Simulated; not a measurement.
# GaN: Ga interstitial

The calculation used an electronic-structure code, DFT PBE, scalar-relativistic, plane waves, PAW. (420 eV cutoff, 2×2×2 k-mesh, shifted by half a step, Gaussian smearing of 0.01 eV, collinear spin in charge 0, +2 alone)

Host crystal, relaxed:

```xyz
2
Lattice="0.0000 2.2742 2.2742 2.2742 0.0000 2.2742 2.2742 2.2742 0.0000" Properties=species:S:1:pos:R:3 pbc="T T T"
Ga    0.0000    0.0000    0.0000
N     3.4114    3.4114    3.4114
```

Supercell of 32 atoms, rows in host cell vectors: 1 1 -3; 1 1 1; 1 -3 1. Atoms relax at the host's cell from a start displaced at random by 0.06 Å near the defect, so other minima may exist. The cell is small, so energies carry finite-size errors of tenths of an eV. The host's Kohn–Sham gap is 1.54 eV. Atoms are taken from and returned to the elements' standard states. Charged cells are corrected for image charges with the computed static dielectric tensor (mean 11.0) and aligned with the host's potential at far atoms (alignment terms reach 1.91 eV; the program doubts the alignment in some charges, where it is up to 1.91 eV). No band-filling term is added, and the Fermi level counts from the host's valence band top.

Defect: Ga interstitial set at (0.250, 0.250, 0.250) of the host cell. In charges +3, +2, +1, 0 some atom moved by up to 2.0 Å, so the relaxed defect can differ in kind from the start. Before relaxation its nearest neighbours are 4 Ga at 1.97 Å, 6 N at 2.27 Å.

| charge | E_f at the valence band top (eV) | over the neutral state (eV) | moment (μB) | largest move (Å) | atoms near the site |
| --- | --- | --- | --- | --- | --- |
| +3 | 2.88 | -6.11 | 0.00 | 1.97 | 4 N at 1.93 Å |
| +2 | 4.42 | -4.57 | 0.50 | 1.97 | 4 N at 1.94 Å, 6 Ga at 2.51 Å |
| +1 | 6.35 | -2.64 | 0.00 | 1.81 | 1 N at 1.91 Å, 2 N at 2.12 Å, 1 Ga at 2.22 Å, 1 N at 2.38 Å, 2 Ga at 2.43 Å |
| 0 | 8.99 | 0.00 | 1.00 | 1.06 | 1 N at 1.81 Å, 1 Ga at 2.22 Å, 1 Ga at 2.32 Å |

Among the charges computed the stable one is +3 at the valence band top, changing to +2 at 1.54 eV. In charge 0 the extra carrier would gain by moving to a band edge of the host, so it isn't bound in the gap. In charge +2 the cell has partly filled bands: a level of the defect may be part filled, the carrier may sit in the host's bands, or levels may cross between the k points, so transitions that involve it are doubtful. Without the alignment that the program doubts, the level (+3/+2) would lie at 2.11 eV, outside the gap, so these runs don't decide whether the defect changes charge there. Other sites of the defect weren't tried. Fractional moments come from partly filled bands of the small cell.

Cost: 7 of the runs behind this (inputs of 2 to 33 atoms) took 4 s to 10 min of wall time each (median 49 s), on 1 to 4 threads of Arm Neoverse V2 (where recorded). Among them: PBE single point (32 atoms), 6 s on 4 threads; PBE relaxation (4 runs, 33 atoms), 49 s to 10 min each on 4 threads. Launch command of the longest: `dft run input.yaml --threads 4 --pin off --max-ram 10240MiB --backend cpu --events-out ev --progress --plain --runs-dir out`. This isn't a like-for-like benchmark. Some machines were shared with other jobs. The program was a development build.
